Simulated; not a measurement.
# Run times of several calculations on SiO2 with boron replacing Si

SiO2 with boron replacing Si, neutral cell. Cell: 48 atoms, space group C2, a = 9.906 Å, b = 9.906 Å, c = 9.906 Å, α = 119.61°, β = 119.61°, γ = 90.68°.

All runs are DFT with the program on 4 threads of Arm Neoverse V2 (aarch64; 8 cores open to the job, memory cap 10.0 GiB, no GPU), a shared host.

Problem. Rank the runs by wall time, shortest first.
A. relaxation of the ions, PBE, collinear spin, 420 eV, 3×3×3 k-points, smearing 0.01 eV
B. single point at relaxed positions, r2SCAN, collinear spin, 500 eV, 3×3×3 k-points, smearing 0.01 eV
C. single point, PBE, collinear spin, 420 eV, 3×3×3 k-points, smearing 0.01 eV

Solution. C (3.1 min, 3.5 GiB), B (6.2 min, 5.5 GiB), A (14 min, 3.9 GiB).
